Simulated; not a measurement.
Bi2Te2Se:

```xyz
5
Lattice="2.1610 1.2476 10.5856 -2.1610 1.2476 10.5856 0.0000 -2.4953 10.5856" Properties=species:S:1:pos:R:3 pbc="T T T"
Bi    0.0000    0.0000   12.4398
Bi    0.0000    0.0000   19.3169
Te    0.0000    0.0000   24.7831
Te    0.0000    0.0000    6.9736
Se    0.0000    0.0000    0.0000
```

The cell is a database's computed one.

Program: an electronic-structure code. Alike in all runs: task band structure; potentials or basis all-electron LAPW, scalar-relativistic; no spin polarisation; cell as given; k mesh 7 × 7 × 7; cutoff (eV) 190; smearing fermi-dirac 0.05 eV; basis error allowed 0.002 eV/atom.

Question: Order these runs on this cell by their pressure, lowest first.
A. level r2SCAN
B. level PBEsol
C. level RPBE
D. level BLYP

Answer: B (-1.4 GPa), A (0.1 GPa), C (2.3 GPa), D (4.0 GPa).

Runs at the PBE level aren't shown here.

Timing: 4 timed runs behind this (inputs of 5 atoms) took 12 to 14 s of wall time each, on 4 threads of AMD EPYC 9R45 (Zen 5). The hosts were shared, so the times are rough. The program was a development build.
